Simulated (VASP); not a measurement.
Here is a VASP 6.6.1 calculation.

File INCAR:

```
PREC     = Accurate       # precision mode
ENCUT    = 450            # plane-wave cutoff, eV
EDIFF    = 1E-5           # SCF threshold, eV
ISMEAR   = 0              # smearing method
SIGMA    = 0.03           # smearing width, eV
LREAL    = Auto         
LASPH    = T              # aspherical terms in the spheres
NELM     = 120            # most SCF steps
ALGO     = Normal         # electronic algorithm
ISIF     = 2              # what is computed and relaxed
LWAVE    = F              # write WAVECAR
LCHARG   = F              # write CHGCAR
ISPIN    = 2              # spin polarisation
MAGMOM   = 0 0.75 0.75 0 0.75 0 0.75 0 0 0 0 0 0 0 0 0 0 0 0 0 0 0 0 # initial moments
LORBIT   = 11             # projections on sites
LMAXMIX  = 4              # l up to which the mixer works
LDAU     = T              # DFT+U
LDAUTYPE = 2            
LDAUL    = 2 -1           # shell
LDAUU    = 3 0            # U, eV
LDAUJ    = 0 0          
LDAUPRINT= 1            
GGA      = PS             # functional
NBANDS   = 106            # bands
NELECT   = 169.0        
ISYM     = 0
```

File KPOINTS:

```
Automatic mesh
0
Gamma
  2 3 3
```

The input POSCAR:

```
Hf8O15                                  
1.0
   10.2360000000      0.0000000000      0.0000000000
    5.1180000000      5.1857000000      0.0000000000
    4.2593400000      0.0000000000      5.2138700000
  Hf              O             
     8    15
Direct
     0.0208482356085844    0.0406693118221347    0.2018117766750958
     0.5204628107136732    0.0362029383572808    0.2136691342989099
     0.9367180861318064    0.5481846544648684    0.2957179730087107
     0.4469198167115319    0.5378617290467043    0.2914973682261598
     0.4791434839507616    0.9754716596154843    0.7981060561018669
     0.9842345257962060    0.9621123271308057    0.7911292444303781
     0.5562330151975720    0.4543521541920593    0.7121488430620512
     0.0499574410508070    0.4662566560082000    0.7069406002349202
     0.1043586514514768    0.7588695540783739    0.4806467978816638
     0.1366616333244224    0.2632308029721349    0.0153688498398920
     0.6427839915997210    0.2565884995094999    0.0187784916860556
     0.8942230542494152    0.2469375607395927    0.5167896306842007
     0.3907796684591900    0.2432722206860438    0.5220921747275494
     0.3706463933232054    0.7464327315524526    0.9658563262787805
     0.8556148365399572    0.7446229107859685    0.9861896046314352
     0.6975651854840104    0.3212617343592607    0.3491401706481623
     0.1951559688552685    0.3394465992979230    0.3408747061567091
     0.9951920100107737    0.8172601078795514    0.1393618814736015
     0.4686776653593782    0.8336745765481431    0.1650707718275392
     0.7934604038601371    0.6629667753743058    0.6609187969838499
     0.3069378176429803    0.6710700383810264    0.6509622763672669
     0.5319871022875198    0.1650970176915692    0.8528253302737769
     0.0254122023916077    0.1725454395066200    0.8429061945014299
```

Potentials or basis: VASP PAW PBE potentials, release 64 (Hf_pv, O).

Launch:

```sh
$ cat potpaw_PBE.64/Hf_pv/POTCAR potpaw_PBE.64/O/POTCAR > POTCAR
$ mpirun -np 1 vasp_std > vasp.out
```

Question: Estimate the net moment.

Answer: 1.00 μB per cell.

Question: Estimate the largest force.

Answer: 2.948 eV/Å.

Question: Predict the site moments.

Answer: Hf +0.00, +0.13, +0.07, +0.06, +0.01; O +0.00, +0.01, +0.02, -0.00, +0.03 μB.

Question: What does it give for the band gap on the k mesh?

Answer: 0.86 eV, indirect (least direct gap 1.16 eV).

Forces in eV/Å, atoms in the order of the input:
```
Hf  -0.806 -0.067 -0.256
Hf  -1.919  1.466 -0.816
Hf   2.444 -1.425 -0.825
Hf   0.739  0.507  0.163
Hf   0.571 -0.063  1.427
Hf   1.066 -0.184  0.095
Hf  -1.080 -0.394  0.064
Hf  -0.746 -0.461 -0.401
O    0.010 -0.049  0.093
O    0.184  0.210  0.109
O   -0.365 -0.160  0.183
O   -0.126  0.637 -0.175
O    0.217 -1.054 -0.257
O    0.146  0.068 -0.288
O    0.049  0.197  0.793
O    0.334  0.257  0.270
O    0.009 -0.116  0.077
O   -1.073 -0.034  0.452
O    0.304  0.283 -0.259
O   -0.612  0.550 -0.484
O    0.175 -0.255 -0.145
O    0.173 -0.018  0.144
O    0.307  0.105  0.037
```

Caveat: the k mesh is coarse (spacing up to 0.50 Å⁻¹), so the values aren't converged; the cell is charged against a uniform background, so pressure and absolute levels hang on convention; the PAW data sets were made with another functional, which shifts forces and pressure a little; spin-orbit coupling is left out, which moves the levels of the heavy elements. The state reached can hang on the start; a lower one may exist.

The PBEsol+U single point behind this (23 atoms in its input) needed 18 min (wall time) on one MPI rank of Intel Xeon 6975P-C (Granite Rapids). The host was shared with other jobs.
